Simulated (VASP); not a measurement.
ScS: density of states with PBEsol

The system is ScS.

```
Sc S
1.0
     0.00000    2.57622    2.57622
     2.57622    0.00000    2.57622
     2.57622    2.57622    0.00000
Sc S
1 1
Direct
  0.50000 0.50000 0.50000
  0.00000 0.00000 0.00000
```

```
Program                 : VASP 6.6.1
Task                    : density of states
Functional              : PBEsol
Potentials or basis     : VASP PAW PBE potentials, release 64 (Sc_sv, S)
Cutoff                  : 520 eV
k mesh                  : 20 × 20 × 20
Occupations             : gaussian, width 0.1 eV
Spin                    : no spin polarisation
k mesh for the DOS      : 30 × 30 × 30
Occupations for the DOS : tetrahedron
Further INCAR settings  : ALGO = Fast; EDIFF = 1e-07
```

```json
{
 "Valence electrons inside the program's atomic spheres": "Sc 9.53; S 3.78"
}
```

Levels at points of the mesh, in eV from the Fermi level:
```tsv
k point	band 4	band 5	band 6	band 7	band 8	band 9	band 10	band 11	band 12
(0.00, 0.00, 0.00)	-28.75	-15.63	-2.95	-2.95	-2.95	-0.36	-0.36	-0.36	0.17
(0.50, 0.00, 0.00)	-28.77	-14.13	-7.62	-5.05	-5.05	1.79	1.79	2.06	2.31
(0.50, 0.50, 0.00)	-28.81	-14.44	-6.44	-4.23	-4.23	-2.31	1.06	2.36	2.36
```

States per cell in windows of 0.5 eV (zero at the Fermi level; states under -8 eV left out):
| from (eV) | total | Sc1_d | S2_p | Sc1_p | Sc1_s | S2_s | S2_d |
| --- | --- | --- | --- | --- | --- | --- | --- |
| -8.0 | 0.02 | 0.00 | 0.01 | 0.00 | 0.00 | 0.00 | 0.00 |
| -7.5 | 0.23 | 0.01 | 0.07 | 0.00 | 0.02 | 0.00 | 0.00 |
| -7.0 | 0.79 | 0.05 | 0.27 | 0.02 | 0.06 | 0.01 | 0.00 |
| -6.5 | 0.74 | 0.04 | 0.26 | 0.04 | 0.03 | 0.01 | 0.00 |
| -6.0 | 0.57 | 0.04 | 0.21 | 0.03 | 0.01 | 0.00 | 0.00 |
| -5.5 | 1.00 | 0.13 | 0.40 | 0.04 | 0.01 | 0.00 | 0.00 |
| -5.0 | 1.94 | 0.31 | 0.84 | 0.05 | 0.01 | 0.00 | 0.00 |
| -4.5 | 0.64 | 0.07 | 0.30 | 0.02 | 0.00 | 0.00 | 0.00 |
| -4.0 | 0.21 | 0.02 | 0.10 | 0.01 | 0.00 | 0.00 | 0.00 |
| -3.5 | 0.08 | 0.00 | 0.04 | 0.00 | 0.00 | 0.00 | 0.00 |
| -3.0 | 0.00 | 0.00 | 0.00 | 0.00 | 0.00 | 0.00 | 0.00 |
| -2.5 | 0.02 | 0.01 | 0.00 | 0.00 | 0.00 | 0.00 | 0.00 |
| -2.0 | 0.09 | 0.04 | 0.00 | 0.00 | 0.00 | 0.00 | 0.00 |
| -1.5 | 0.19 | 0.09 | 0.01 | 0.00 | 0.00 | 0.00 | 0.00 |
| -1.0 | 0.26 | 0.14 | 0.02 | 0.00 | 0.00 | 0.00 | 0.00 |
| -0.5 | 0.46 | 0.27 | 0.03 | 0.00 | 0.00 | 0.00 | 0.00 |
| 0.0 | 0.58 | 0.36 | 0.03 | 0.00 | 0.00 | 0.00 | 0.00 |
| 0.5 | 0.81 | 0.54 | 0.03 | 0.00 | 0.01 | 0.01 | 0.00 |
| 1.0 | 1.29 | 0.92 | 0.04 | 0.01 | 0.01 | 0.01 | 0.00 |
| 1.5 | 1.73 | 1.34 | 0.06 | 0.01 | 0.03 | 0.01 | 0.00 |
| 2.0 | 2.23 | 1.82 | 0.07 | 0.01 | 0.04 | 0.01 | 0.00 |
| 2.5 | 0.34 | 0.22 | 0.02 | 0.01 | 0.01 | 0.01 | 0.00 |
| 3.0 | 0.23 | 0.12 | 0.01 | 0.01 | 0.00 | 0.01 | 0.00 |
| 3.5 | 0.00 | 0.00 | 0.00 | 0.00 | 0.00 | 0.00 | 0.00 |
| 4.0 | 0.00 | 0.00 | 0.00 | 0.00 | 0.00 | 0.00 | 0.00 |
| 4.5 | 0.00 | 0.00 | 0.00 | 0.00 | 0.00 | 0.00 | 0.00 |
| 5.0 | 0.00 | 0.00 | 0.00 | 0.00 | 0.00 | 0.00 | 0.00 |
| 5.5 | 0.00 | 0.00 | 0.00 | 0.00 | 0.00 | 0.00 | 0.00 |

Run time: 12 min on 1 thread of AMD EPYC 9R14 (Zen 4) (shared host), peak memory 0.41 GiB.
